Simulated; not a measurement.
## Deforming LuSi$_{2}$

```xyz
3
Lattice="3.7500 0.0000 0.0000 -1.8750 3.2476 0.0000 0.0000 0.0000 4.0500" Properties=species:S:1:pos:R:3 pbc="T T T"
Lu    0.0000    0.0000    0.0000
Si    0.0000    2.1651    2.0250
Si    1.8750    1.0825    2.0250
```

Atoms are numbered in the order listed.

The geometry is COD entry 4344350, unchecked; take it as a test cell.

No spin–orbit coupling, which matters for the heavy atoms here.

The calculation used an electronic-structure code, DFT, PBEsol, all-electron LAPW, scalar-relativistic.

Settings: a Γ-centred 13×13×10 k mesh, Fermi–Dirac smearing of 0.05 eV, basis error target 0.5 meV/atom, no spin polarisation.

The unchanged cell is at 13.15 GPa.

In a metal, stresses and small energies carry noise from the k mesh.

x, y and z are the Cartesian axes of the cell as listed; fractional coordinates follow a strain, and an engineering shear is twice the off-diagonal strain component.

Task: One change gave: energy change under 1 meV/atom; stress change (xx, yy, zz, yz, xz, xy) 0.07, 0.00, 0.06, -0.53, -0.52, -0.54 GPa, compression positive; change of the force on Si2 (-0.223, 0.002, -0.002) eV/Å. Which change was it?
A. equal xy, yz and zx engineering shear strains of +1 %
B. equal xy, yz and zx engineering shear strains of -2 %
C. equal xy, yz and zx engineering shear strains of +2 %
D. equal xy, yz and zx engineering shear strains of -1 %

Result: A. For equal xy, yz and zx engineering shear strains of -2 %: energy change +4 meV/atom; stress change (xx, yy, zz, yz, xz, xy) 0.28, 0.05, 0.25, 1.23, 1.22, 1.37 GPa, compression positive; change of the force on Si3 (-0.428, -0.011, 0.011) eV/Å. For equal xy, yz and zx engineering shear strains of -1 %: energy change under 1 meV/atom; stress change (xx, yy, zz, yz, xz, xy) 0.07, 0.00, 0.06, 0.58, 0.58, 0.59 GPa, compression positive; change of the force on Si2 (0.218, 0.002, -0.003) eV/Å. For equal xy, yz and zx engineering shear strains of +2 %: energy change +4 meV/atom; stress change (xx, yy, zz, yz, xz, xy) 0.28, 0.03, 0.24, -1.02, -1.01, -1.17 GPa, compression positive; change of the force on Si2 (-0.447, 0.009, -0.009) eV/Å.

Time and hardware: 5 timed runs behind this (inputs of 3 atoms) took 49 s to 3.6 min of wall time each (median 3.5 min), on one thread of Intel Xeon 6975P-C (Granite Rapids). Launch command: `dft run input.yaml --threads 1 --pin off --max-ram 4096MiB --backend cpu --events-out ev --progress --plain --runs-dir out`. The hosts were shared with other jobs. The program was a development build.
